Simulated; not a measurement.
# In₃GaN₄: a ladder of calculations

Cell of run 1: a Materials Project structure (computed, not necessarily an observed phase), atoms as given.

Space group P6_3mc (No. 186); a = 6.9715, c = 5.6681 Å, γ = 120.00°.

```
site  Wyckoff  site symmetry       x       y       z
  In       6c            .m.  0.1696  0.8304  0.4991
  Ga       2b            3m.  0.6667  0.3333  0.4994
  N9       6c            .m.  0.1770  0.8230  0.8858
 N12       2b            3m.  0.6667  0.3333  0.8461
```

One atom of each set is listed.

All runs are DFT with the program (plane waves and PAW, scalar-relativistic unless spin–orbit coupling is named, Γ-centred meshes, Fermi–Dirac smearing where given) in this cell.

Run 1: PBE, gradients read without the response of the cores, atoms as given; 420 eV, 6×6×6 k-points, smearing 0.05 eV.
Run 2: r2SCAN, gradients read without the response of the cores, atoms as given; 500 eV, 6×6×6 k-points, smearing 0.05 eV.
Run 3: PBE, gradients read without the response of the cores, atoms as given; 550 eV, 6×6×6 k-points, smearing 0.05 eV.

```json
{"run": "1", "In V_zz (η)": "3.14 (0.24)", "Ga V_zz (η)": "-0.74 (0.00)", "N9 V_zz (η)": "0.79 (0.43)", "N12 V_zz (η)": "0.93 (0.00)"}
{"run": "2", "In V_zz (η)": "?", "Ga V_zz (η)": "?", "N9 V_zz (η)": "?", "N12 V_zz (η)": "?"}
{"run": "3", "In V_zz (η)": "3.15 (0.24)", "Ga V_zz (η)": "-0.75 (0.00)", "N9 V_zz (η)": "0.79 (0.43)", "N12 V_zz (η)": "0.93 (0.00)"}
```

V_zz in 10²¹ V/m².

Task: Estimate the row of run 2.

Result: In: 3.12 (0.23); Ga: -0.74 (0.00); N9: 0.85 (0.47); N12: 0.97 (0.00). It lies nearest to run 1, from whose tensors on these sites it differs by 0.06 at most (largest principal value of the difference, on In). Taken one at a time, the functional (r2SCAN with its higher cutoff) moves the tensors on these sites by up to 0.06 (largest principal value of the change, on In), the cutoff by 0.01.

Without spin–orbit coupling (the program notes it for In) the gradients can shift by some per cent, and by up to a factor of two, as the program warns. Semilocal functionals make gaps too small and can close them, so the real compound need not be a metal. In run 2 the gap is small for the k-mesh or the smearing, and small gradients can still move by 0.1 × 10²¹ V/m² or more. In runs 1, 3 there is no gap above 0.1 eV, so the gradients can move by 10 % or more with the k-mesh.

Cost: 3 timed runs behind this (inputs of 16 atoms) took 21 to 40 s of wall time each, on one thread of AMD EPYC 9R45 (Zen 5). Launch command: `dft run input.yaml --threads 1 --pin off --max-ram 3072MiB --backend cpu --events-out ev --progress --plain --runs-dir out`. The hosts were shared, so the times are rough. The program was a development build.
